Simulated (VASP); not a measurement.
# HfO₂: convergence, surface energy

HfO₂, slab, 18 atoms in the cell. PBE; PAW potentials Hf_pv, O (PBE set). VASP 6.6.1.

Wanted: surface energy, atoms not relaxed within 0.02 J/m²; face levels within 0.04 eV.

Crystal: HfO2, Fm-3m; Face: (1 1 0); Starting cell: bulk cell relaxed first with the same functional.

Face levels: vacuum level at each face, counted from the valence top.

The series start from vacuum (Å): 12; k spacing (1/Å): 0.35; Smearing SIGMA (eV): 0.05; Cutoff ENCUT (eV): 525; SCF threshold EDIFF (eV): 1e-6; PREC: Accurate; LREAL: .FALSE.; ALGO: Normal; atomic planes: 4. Each series keeps the choices made before it, and each single choice may use up half of a tolerance. Times cover all steps of a run.

## Vacuum (Å)

| Vacuum (Å) | Surface energy, atoms not relaxed (J/m²) | Face levels, largest deviation (eV) | Time (s) |
|---|---|---|---|
| 5 | 2.002 | 0.097 | 36 |
| 7 | 2.036 | 0.008 | 42 |
| 9 | 2.038 | 0.023 | 47 |
| 12 | 2.038 | 0.000 | 76 |
| 15 | 2.038 | 0.000 | 79 |
| 20 (reference) | 2.038 | 0.000 | 93 |

## k spacing (1/Å)

| k spacing (1/Å) | Surface energy, atoms not relaxed (J/m²) | Face levels, largest deviation (eV) | Time (s) |
|---|---|---|---|
| 0.8 | 2.042 | 0.028 | 20 |
| 0.6 | 2.046 | 0.016 | 22 |
| 0.45 | 2.039 | 0.005 | 30 |
| 0.35 | 2.038 | 0.001 | 76 |
| 0.25 | 2.038 | 0.000 | 72 |
| 0.2 (reference) | 2.038 | 0.000 | 119 |

## Smearing SIGMA (eV)

| Smearing SIGMA (eV) | Surface energy, atoms not relaxed (J/m²) | Face levels, largest deviation (eV) | Time (s) |
|---|---|---|---|
| 0.2 | 2.046 | 0.000 | 23 |
| 0.1 | 2.046 | 0.000 | 23 |
| 0.05 | 2.046 | 0.000 | 22 |
| 0.02 (reference) | 2.046 | 0.000 | 23 |

## Cutoff ENCUT (eV)

| Cutoff ENCUT (eV) | Surface energy, atoms not relaxed (J/m²) | Face levels, largest deviation (eV) | Time (s) |
|---|---|---|---|
| 320 | 2.103 | 0.045 | 11 |
| 400 | 2.048 | 0.000 | 15 |
| 460 | 2.047 | 0.001 | 19 |
| 525 | 2.046 | 0.002 | 23 |
| 600 | 2.047 | 0.001 | 26 |
| 725 (reference) | 2.049 | 0.000 | 33 |

## SCF threshold EDIFF (eV)

| SCF threshold EDIFF (eV) | Surface energy, atoms not relaxed (J/m²) | Face levels, largest deviation (eV) | Time (s) |
|---|---|---|---|
| 0.001 | 2.050 | 0.236 | 9.4 |
| 0.0001 | 2.049 | 0.078 | 11 |
| 1e-5 | 2.048 | 0.002 | 14 |
| 1e-6 | 2.048 | 0.000 | 15 |
| 1e-7 (reference) | 2.048 | 0.000 | 16 |

## PREC

| PREC | Surface energy, atoms not relaxed (J/m²) | Face levels, largest deviation (eV) | Time (s) |
|---|---|---|---|
| Accurate | 2.048 | 0.000 | 14 |
| Normal | 2.050 | 0.013 | 9.0 |

## LREAL

| LREAL | Surface energy, atoms not relaxed (J/m²) | Face levels, largest deviation (eV) | Time (s) |
|---|---|---|---|
| .FALSE. | 2.050 | 0.000 | 9.0 |
| Auto | 2.049 | 0.000 | 9.5 |

## ALGO

| ALGO | Surface energy, atoms not relaxed (J/m²) | Face levels, largest deviation (eV) | Time (s) |
|---|---|---|---|
| Normal | 2.050 | 0.000 | 9.0 |
| Fast | 2.050 | 0.000 | 9.3 |
| All | 2.050 | 0.000 | 11 |

## Atomic planes

| Atomic planes | Surface energy, atoms not relaxed (J/m²) | Face levels, largest deviation (eV) | Time (s) |
|---|---|---|---|
| 3 | 2.055 | 0.091 | 7.5 |
| 4 | 2.050 | 0.040 | 9.0 |
| 6 | 2.055 | 0.015 | 15 |
| 8 (reference) | 2.047 | 0.000 | 24 |

## Question

The rows run from the loosest to the tightest (no order: PREC, LREAL, ALGO). For each series: choose the loosest value from which every tighter one stays within half of the tolerance; where there is no order, keep the first row unless others stay within half of the tolerance and take at least 30 % less time, and then take the fastest.

## Answer

- vacuum (Å): 12
- k spacing (1/Å): 0.6
- Smearing SIGMA (eV): 0.2
- Cutoff ENCUT (eV): 400
- SCF threshold EDIFF (eV): 1e-5
- PREC: Normal
- LREAL: .FALSE.
- ALGO: Normal
- atomic planes: 6

- Smearing SIGMA (eV): the looser choice saves no time here (23 s against 23 s for 0.02).

Also changed on the way: k-point spacing in the plane (1/Å): from 0.35 to 0.6.

## All choices together

| Input | Surface energy, atoms not relaxed (J/m²) | Face levels, largest deviation (eV) | Time (s) |
|---|---|---|---|
| chosen settings | 2.055 | 0.029 | 15 |
| reference settings throughout | 2.039 | 0.000 | 697 |

The tolerance is met.

Values of the reference run: Face levels: 3.524, 3.524 eV.

## The input

INCAR.step1:
```
SYSTEM = HfO2
ALGO     = Normal         ! electronic algorithm
EDIFF    = 1E-5           ! SCF threshold, eV
ENCUT    = 400            ! plane-wave cutoff, eV
GGA      = PE             ! functional
ISMEAR   = 0              ! smearing method
KPAR     = 8            
LASPH    = .True.         ! aspherical terms in the spheres
LCHARG   = .False.        ! write CHGCAR
LREAL    = .False.        ! projectors in reciprocal space
LWAVE    = .False.        ! write WAVECAR
NELM     = 120            ! most SCF steps
PREC     = Normal         ! precision mode
SIGMA    = 0.2            ! smearing width, eV
```

INCAR.step2, as INCAR.step1 but for:
```
- KPAR = 8
+ DIPOL = 0.5 0.5 0.5
+ IDIPOL = 3
+ LDIPOL = .True.
+ LVACPOTAV = .True.
+ LVHAR = .True.
```

KPOINTS.step1:
```
Automatic mesh
0
Gamma
  3 3 30
  0 0 0
```

KPOINTS.step2:
```
Automatic mesh
0
Gamma
  3 3 1
  0 0 0
```

POSCAR.step1:
```
HfO2
1.0
    3.5856786833      0.0000000000      0.0000000000
    0.0000000000      5.0709154242      0.0000000000
    1.7928393417      2.5354577121      1.7928393417
Hf O
1 2
Direct
    0.0000000000      0.0000000000      0.0000000000
    0.5000000000      0.2500000000      0.0000000000
    0.5000000000      0.7500000000      0.0000000000
```

POSCAR.step2:
```
HfO2
1.0
    3.5856786833      0.0000000000      0.0000000000
    0.0000000000      5.0709154242      0.0000000000
    0.0000000000      0.0000000000     20.9641967065
Hf O
6 12
Direct
    0.2500000000      0.2500000000      0.2862022373
    0.7500000000      0.7500000000      0.3717213423
    0.2500000000      0.2500000000      0.4572404474
    0.7500000000      0.7500000000      0.5427595526
    0.2500000000      0.2500000000      0.6282786577
    0.7500000000      0.7500000000      0.7137977627
    0.7500000000      0.5000000000      0.2862022373
    0.7500000000      0.0000000000      0.2862022373
    0.2500000000      0.0000000000      0.3717213423
    0.2500000000      0.5000000000      0.3717213423
    0.7500000000      0.5000000000      0.4572404474
    0.7500000000      0.0000000000      0.4572404474
    0.2500000000      0.0000000000      0.5427595526
    0.2500000000      0.5000000000      0.5427595526
    0.7500000000      0.5000000000      0.6282786577
    0.7500000000      0.0000000000      0.6282786577
    0.2500000000      0.0000000000      0.7137977627
    0.2500000000      0.5000000000      0.7137977627
```

Commands (each step's output is kept before the next begins):
```
cat potpaw_PBE.64/Hf_pv/POTCAR potpaw_PBE.64/O/POTCAR > POTCAR
cp INCAR.step1 INCAR
cp KPOINTS.step1 KPOINTS
cp POSCAR.step1 POSCAR
mpirun -np 8 vasp_std > vasp.out
rm WAVECAR CHG
cp INCAR.step2 INCAR
cp KPOINTS.step2 KPOINTS
cp POSCAR.step2 POSCAR
mpirun -np 8 vasp_std > vasp.out
```

Limits: The face is cut as in the bulk; no reconstruction is tried; the atoms keep their starting positions, so the number serves for convergence, not as the relaxed result; band edges are those on the mesh, and even and odd meshes hold different points.

The chosen input took VASP 6.6.1 15 s on 8 cores (AMD EPYC 9R45 (Zen 5)), a shared host.
